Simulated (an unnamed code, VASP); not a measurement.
# Cr: VASP beside the unnamed code

The input INCAR:

```
SYSTEM = Cr
PREC = Accurate
ENCUT = 520
EDIFF = 1E-6
ISMEAR = 0
SIGMA = 0.05
LREAL = .FALSE.
LASPH = .TRUE.
NELM = 100
ALGO = Fast
ISIF = 2
LWAVE = .FALSE.
LCHARG = .FALSE.
GGA = PE
NBANDS = 12
```

File KPOINTS:

```
Automatic mesh
0
G
  22 22 22
  0 0 0
```

POSCAR

```
Cr
1.0
   -1.4335418247      1.4335418247      1.4335418247
    1.4335418247     -1.4335418247      1.4335418247
    1.4335418247      1.4335418247     -1.4335418247
Cr
1
Direct
    0.0000000000      0.0000000000      0.0000000000
```

Input for the unnamed code:

```yaml
crystal:
  lattice:
    - [-1.4335418247, 1.4335418247, 1.4335418247]
    - [1.4335418247, -1.4335418247, 1.4335418247]
    - [1.4335418247, 1.4335418247, -1.4335418247]
  atoms:
    - { symbol: Cr, position: [0.0, 0.0, 0.0] }
basis:
  ecutwfc: 420
  ecutrho_ratio: 4
kpoints:
  mp_grid: { grid: [22, 22, 22] }
hamiltonian:
  xc: pbe
scf:
  occupations: { method: gaussian, width: 0.05 }
output:
  forces: true
  stress: true
  eigenvalues: true
```

Alike in both runs: task single point; functional PBE; k mesh 22 × 22 × 22; occupations gaussian, width 0.05 eV; no spin polarisation.

```csv
,VASP,unnamed code
version,VASP 6.6.1,unnamed code
potentials or method,"VASP PAW PBE potentials, release 64 (Cr_pv)","scalar-relativistic, plane waves, PAW"
plane-wave cutoff (eV),520,420
valence electrons in the cell,12,14
```

```csv
,VASP,unnamed code,unnamed code less VASP
gap on the k mesh at the Fermi level (eV),none,none,-
pressure (GPa),-5.1,-4.9,+0.23
```

A gap of «none» marks a metal or a gap that the smearing closes. The two sets of potentials don't hold the same shells in valence.

Caveats: the run has no spin polarisation. Spin polarisation is off, so any magnetic state and its effect on volume and gap are missing.

Time and hardware:

- unnamed code: 2.2 s of wall time on 1 thread of an Arm Neoverse V2, started by `dft run input.yaml --threads 1 --pin off --max-ram 2560MiB --backend cpu --events-out ev --progress --plain --runs-dir out`.

Each time is that of a single run on a host shared with other jobs, which can slow it. A run may also have computed things that aren't shown. The unnamed code was a development build.
